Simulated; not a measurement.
**LiCl: from pressures at one cell to lattice constants**

```cif
data_structure
_symmetry_space_group_name_H-M 'Fm-3m'
_symmetry_Int_Tables_number 225
_cell_length_a 5.1295
_cell_length_b 5.1295
_cell_length_c 5.1295
_cell_angle_alpha 90.000
_cell_angle_beta 90.000
_cell_angle_gamma 90.000
_cell_volume 134.97
loop_
_atom_site_label
_atom_site_type_symbol
_atom_site_symmetry_multiplicity
_atom_site_Wyckoff_symbol
_atom_site_fract_x
_atom_site_fract_y
_atom_site_fract_z
_atom_site_occupancy
Li1 Li 4 a 0.00000 0.00000 0.00000 1
Cl1 Cl 4 b 0.50000 0.00000 0.00000 1
```

The runs use the primitive cell with vectors (0.000, 2.565, 2.565), (2.565, 0.000, 2.565), (2.565, 2.565, 0.000) Å, to which the k mesh refers.

It takes space group Fm-3m (No. 225, cubic). Conventional cell: a = 5.130 Å, b = 5.130 Å, c = 5.130 Å, α = 90.00°, β = 90.00°, γ = 90.00°. Around Li (site symmetry m-3m) lie 6 Cl at 2.56 Å. Cl (site symmetry m-3m) has 6 Li at 2.56 Å as nearest neighbours.

The cell is COD entry 1011314, as deposited and not checked against the literature; nothing was relaxed. It is an old determination, and later ones may differ.

All-electron LAPW, scalar-relativistic.

Numerical set-up: a Γ-centred 9×9×9 k mesh, Fermi–Dirac smearing of 0.03 eV, basis error target 0.25 meV/atom, no spin polarisation.

With PBE, a Birch–Murnaghan fit over five volumes gives V0 = 17.08 Å³/atom, B0 = 31.7 GPa and B0′ = 4.31. At the listed cell (16.87 Å³/atom) the functionals give these pressures:

```csv
functional,P (GPa)
PBE,0.40
LDA,-3.22
PBEsol,-1.26
r²SCAN,-0.35
```

**Question.** Taking the stiffness at this cell, B = B0 + B0′P = 33.5 GPa, to hold for all functionals, estimate each one's zero-pressure volume for this shape.

**Answer.** Murnaghan's form from the cell, V0 = V (1 − B0′P/B)^(−1/B0′), gives PBEsol 16.29, r²SCAN 16.70 Å³/atom, against 17.08 for PBE; in length, PBEsol -1.6 %, r²SCAN -0.8 % from PBE. Each functional's own stiffness differs, by 20 to 30 % at times, and the shifts of volume are uncertain by as much. LDA lies too far from zero pressure for this estimate.

**Question.** A second PBEsol run at V/V(cell) = 0.96 gives 0.06 GPa. Use both PBEsol points to improve its estimate.

**Answer.** The mean modulus over that step is −ΔP/Δln V = 32 GPa. A Murnaghan curve with the same B0′ through both points has B0 = 35 GPa and V0 = 16.23 Å³/atom, which replaces the first estimate of 16.29.

Run times: 9 timed runs behind this (inputs of 2 atoms) took 1.8 to 3.5 s of wall time each (median 2.3 s), on one thread of Intel Xeon 6975P-C (Granite Rapids), where recorded. Some hosts were shared with other jobs. The program was a development build.
